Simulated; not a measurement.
## All-electron card of MnPd

```
Mn Pd
1.0
     3.11013    0.00000    0.00000
     0.00000    3.11013    0.00000
     0.00000    0.00000    3.11013
Mn Pd
1 1
Direct
  0.00000 0.00000 0.00000
  0.50000 0.50000 0.50000
```

Atom numbers follow the list: Mn1, Pd2.

The cell is the one relaxed in the Materials Project (mp-1902), not relaxed further here; entries there can be hypothetical.

The magnetic state is the one reached from the start moments; no search over orders was made, so it needn't be the ground state.

Methods: DFT, r2SCAN, all-electron LAPW, scalar-relativistic; DFT, r2SCAN, PAW with the program's default frozen-core files, scalar-relativistic; DFT, r2SCAN, all-electron PAW with datasets made for the crystal, scalar-relativistic.

For LAPW: a Γ-centred 11×11×11 k mesh, Fermi–Dirac smearing of 0.05 eV, basis error target 0.25 meV/atom, spin-polarised from start moments Mn1 4 μB. PAW takes a cutoff of 500 eV at this cell (files made with PBE, cores remade for this functional). The crystal-made all-electron datasets (AE datasets) take a cutoff of 260 eV at this cell. The runs share mesh, smearing and spin set-up. Values come from LAPW unless marked.

| Quantity | Value |
| --- | --- |
| Pressure at this cell | 0.39 GPa |
| Band gap | none: bands cross the Fermi level, a metal |
| Moment of the cell | 4.61 μB |
| Moments in the spheres | Mn1 4.24, Pd2 0.35 μB |
| Density of states at the Fermi level (0.2 eV bin) | 1.33 states/eV per cell |
| Löwdin charges (with 0.67 e of the cell spilling out of the atomic basis, so their sizes and signs hang on that basis) | Mn1 0.15, Pd2 0.52 e |
| Bader charges (from the PAW run) | Mn1 +0.85, Pd2 -0.85 e |
| Contact hyperfine fields (crystal-made datasets) | Mn1 -9.5, Pd2 -61.3 T, core polarisation included, positive along the moment of the spin-up electrons |
| Volume per atom | 15.04 Å³ |

Timing: 3 timed runs behind this (inputs of 2 atoms) took 17 to 59 s of wall time each, on one thread (processor not recorded). Launch command: `dft run input.yaml --threads 1 --pin off --max-ram 3072MiB --backend cpu --events-out ev --progress --plain --runs-dir out`. The program was a development build.
